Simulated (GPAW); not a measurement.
GaS, 4 atoms in the cell. It takes space group R-3m (No. 166, trigonal). The conventional cell has a = 3.604 Å, b = 3.604 Å, c = 23.968 Å, α = 90.00°, β = 90.00°, γ = 120.00°. Around Ga (site symmetry 3m) lie 3 S at 2.34 Å and 1 Ga at 2.44 Å. Around S (site symmetry 3m) lie 3 Ga at 2.34 Å. Measurements of this composition are mostly on another form, of space group No. 194.

```yaml
Program: GPAW 26.7.0
Task: single point
Functional: PBE
Potentials_or_basis: GPAW PAW data sets (gpaw-data 1.2.1)
Cutoff: 450 eV
Basis: pw
k_mesh: 7 × 7 × 7
Occupations: fermi-dirac, width 0.05 eV
Spin: no spin polarisation
Maxiter: 120
Convergence: default
```

Potentials or basis: GPAW PAW data sets (gpaw-data 1.2.1), pw.

The run is started by

```bash
$ OMP_NUM_THREADS=1 python run.py
```

Hardware: 1 thread of AMD EPYC 9R45 96-Core Processor (Zen 5), with other jobs on the host.

Question: Estimate the wall time of this run.

Answer: It took 40 s on 1 thread of AMD EPYC 9R45 96-Core Processor (Zen 5), with other jobs on the host, peak memory 0.26 GiB. Counts: scf iterations 9, plane waves 1963, bands 20, k points 44.
